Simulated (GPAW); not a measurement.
# ZnS (F-43m) in GPAW: further runs, part 2 of 2

GPAW 26.7.0.

### Step 5. Band structure, revPBE

File run.py:

```python
from ase.dft.bandgap import bandgap
from ase.io import read, write
from ase.units import GPa
from gpaw import GPAW, PW

atoms = read('ZnS.cif')

calc = GPAW(mode=PW(600),
            xc='revPBE',
            kpts={'size': (7, 7, 7), 'gamma': True},
            occupations={'name': 'fermi-dirac', 'width': 0.05},
            nbands=18,
            convergence={'density': 1e-05, 'energy': 1e-05},
            maxiter=150,
            txt='gpaw.txt')
atoms.calc = calc
energy = atoms.get_potential_energy()
forces = atoms.get_forces()
stress = atoms.get_stress()
calc.write('gs.gpw')
write('result.traj', atoms)
print(f'Energy: {energy:.6f} eV')
print('Forces (eV/A):')
print(forces.round(4))
print('Stress (GPa):', (stress / GPa).round(3))
print('Fermi level:', round(calc.get_fermi_level(), 4), 'eV')
print(f'Gap: {bandgap(calc)[0]:.4f} eV, direct: {bandgap(calc, direct=True)[0]:.4f} eV')

path = atoms.cell.bandpath('GXWKGLUWLK,UX', npoints=80, eps=1e-4)
bs_calc = calc.fixed_density(kpts=path, symmetry='off', nbands=28,
                             convergence={'bands': 'CBM+6.0', 'eigenstates': 1e-6}, txt='bands.txt')
bs = bs_calc.band_structure()
bs.write('bs.json')
print(f'Gap on the path: {bandgap(bs_calc)[0]:.4f} eV')
```

File ZnS.cif:

```cif
data_ZnS
_cell_length_a 3.82120505
_cell_length_b 3.82120505
_cell_length_c 3.82120505
_cell_angle_alpha 60.00000000
_cell_angle_beta 60.00000000
_cell_angle_gamma 60.00000000
_space_group_name_H-M_alt 'P1'
_space_group_name_Hall 'P 1'
_space_group_IT_number 1
loop_
_space_group_symop_operation_xyz
'x,y,z'
loop_
_atom_site_label
_atom_site_type_symbol
_atom_site_symmetry_multiplicity
_atom_site_Wyckoff_symbol
_atom_site_fract_x
_atom_site_fract_y
_atom_site_fract_z
_atom_site_occupancy
Zn1 Zn 1 a 0.7500000000 0.7500000000 0.7500000000 1
S1 S 1 a 0.0000000000 0.0000000000 0.0000000000 1
```

Potentials or basis: the program's PAW data sets (release 1.2.1) made for this functional, pw.

Started as:

```bash
OMP_NUM_THREADS=1 python run.py
```

Results (log left out):

* Free energy: -6.3118 eV
* Pressure: 3.7 GPa
* Band gap on the k mesh: 2.23 eV, direct
* Band gap along the path: 2.23 eV, direct

Levels at the corners of the path, in eV from the valence-band top:
```tsv
point	band 7	band 8	band 9	band 10	band 11	band 12
Γ	0.00	0.00	0.00	2.23	6.42	6.42
X	-4.51	-2.20	-2.20	3.51	4.15	11.09
W	-4.54	-2.72	-2.69	5.78	6.07	7.93
K	-4.58	-3.08	-1.79	4.21	6.02	9.46
Γ	0.00	0.00	0.00	2.23	6.42	6.42
L	-5.24	-0.86	-0.86	3.40	6.95	6.95
U	-4.58	-3.08	-1.79	4.21	6.02	9.46
W	-4.54	-2.72	-2.69	5.78	6.07	7.93
L	-5.24	-0.86	-0.86	3.40	6.95	6.95
K	-4.58	-3.08	-1.79	4.21	6.02	9.46
U	-4.58	-3.08	-1.79	4.21	6.02	9.46
X	-4.51	-2.20	-2.20	3.51	4.15	11.09
```

### Step 6. Equation of state, vdW-DF-cx

File run.py:

```python
from ase import Atoms
from ase.eos import EquationOfState
from ase.io import Trajectory
from ase.units import GPa
from gpaw import GPAW, PW

atoms = Atoms(['Zn', 'S'],
              cell=[[0.0, 2.702, 2.702],
                    [2.702, 0.0, 2.702],
                    [2.702, 2.702, 0.0]],
              scaled_positions=[[0.75, 0.75, 0.75],
                                [0.0, 0.0, 0.0]],
              pbc=True)

traj = Trajectory('eos.traj', 'w')
volumes, energies = [], []
for x in [0.94, 0.96, 0.98, 1.0, 1.02, 1.04, 1.06]:
    a = atoms.copy()
    a.set_cell(atoms.cell * x**(1 / 3), scale_atoms=True)
    calc = GPAW(mode=PW(600),
                xc={'name': 'vdW-DF-cx', 'backend': 'libvdwxc'},
                kpts={'size': (7, 7, 7), 'gamma': True},
                occupations={'name': 'fermi-dirac', 'width': 0.05},
                nbands=18,
                convergence={'density': 1e-05, 'energy': 1e-05},
                maxiter=150,
                txt=f'eos-{x:.2f}.txt')
    a.calc = calc
    energies.append(a.get_potential_energy(force_consistent=True))
    volumes.append(a.get_volume())
    calc.write(f'eos-{x:.2f}.gpw')
    traj.write(a)
    print(f'{x:.2f} {volumes[-1]:10.4f} A^3 {energies[-1]:14.6f} eV', flush=True)

v0, e0, B = EquationOfState(volumes, energies, eos='birchmurnaghan').fit()
print(f'V0 = {v0:.4f} A^3, E0 = {e0:.6f} eV, B0 = {B / GPa:.2f} GPa')
```

Potentials or basis: GPAW PAW data sets (gpaw-data 1.2.1), pw.

Started as:

```bash
OMP_NUM_THREADS=1 python run.py
```

The run converged. Its results:

- Equilibrium volume: 19.86 Å³/atom
- Bulk modulus: 73 GPa
- Pressure derivative of the bulk modulus: 4.3 (rough: it moves with the points fitted)

Energy against volume, from the lowest point:
| volume (Å³/atom) | energy (meV/atom) |
| --- | --- |
| 18.543 | 22.19 |
| 18.938 | 10.33 |
| 19.332 | 3.13 |
| 19.727 | 0.00 |
| 20.121 | 0.48 |
| 20.516 | 4.33 |
| 20.910 | 11.20 |

Caveat: the PAW data sets were made with another functional, which shifts forces and pressure a little.

### Step 7. The runs side by side

| task | level | potentials or basis | band path | band points | gap on the mesh (eV) | pressure (GPa) | V0 of scaled cells (Å³/atom) | B0 (GPa) |
| --- | --- | --- | --- | --- | --- | --- | --- | --- |
| equation of state | rSCAN+D3(BJ) | GPAW PAW data sets (gpaw-data 1.2.1), pw | - | - | - | - | - | - |
| equation of state | revPBE+D3(BJ) | the program's PAW data sets (release 1.2.1) made for this functional, pw | - | - | - | - | 19.23 | 78 |
| band structure | SOGGA | PAW data sets generated in the run's folder for this functional, pw | GXWKGLUWLK,UX | 80 | 1.96 | -2.2 | - | - |
| band structure | revPBE | the program's PAW data sets (release 1.2.1) made for this functional, pw | GXWKGLUWLK,UX | 80 | 2.23 | 3.7 | - | - |
| equation of state | vdW-DF-cx | GPAW PAW data sets (gpaw-data 1.2.1), pw | - | - | - | - | 19.86 | 73 |

Alike in all rows: no spin polarisation; cell as given; k mesh 7 × 7 × 7; cutoff (eV) 600; smearing fermi-dirac 0.05 eV.

Caveats: the PAW data sets were made with another functional, which shifts forces and pressure a little (some runs).

Total energies depend on the potentials used, so only differences within one code and one set of settings carry meaning.

### Step 8. How close it comes

Step 3. A measured bulk modulus of ZnS is 76.9 GPa (quoted in “Electronic, vibrational, and thermodynamic properties of ZnS (zincblende and rocksalt structure)”, 2009, arxiv:0911.5022); the calculated 78 GPa misses it by +1.7 %. The fit is for a static lattice scaled at fixed shape and fixed fractional positions.

Step 4. Measured gap of ZnS: 3.85 eV (direct; 19 K; quoted in “Electronic, vibrational, and thermodynamic properties of ZnS (zincblende and rocksalt structure)”, 2009, arxiv:0911.5022). This calculation gives 1.96 eV (-1.89 eV). The value is that of SOGGA, without temperature or zero-point motion.

Step 5. Against the measured gap of ZnS, 3.85 eV (direct; 19 K; quoted in “Electronic, vibrational, and thermodynamic properties of ZnS (zincblende and rocksalt structure)”, 2009, arxiv:0911.5022), the calculated 2.23 eV is off by -1.62 eV. The value is that of revPBE, without temperature or zero-point motion. Semilocal functionals fall short of measured gaps as a rule.

Step 6. Against the measured bulk modulus of ZnS, 76.9 GPa (quoted in “Electronic, vibrational, and thermodynamic properties of ZnS (zincblende and rocksalt structure)”, 2009, arxiv:0911.5022), the calculated 73 GPa is off by -5.6 %. The fit is for a static lattice scaled at fixed shape and fixed fractional positions.
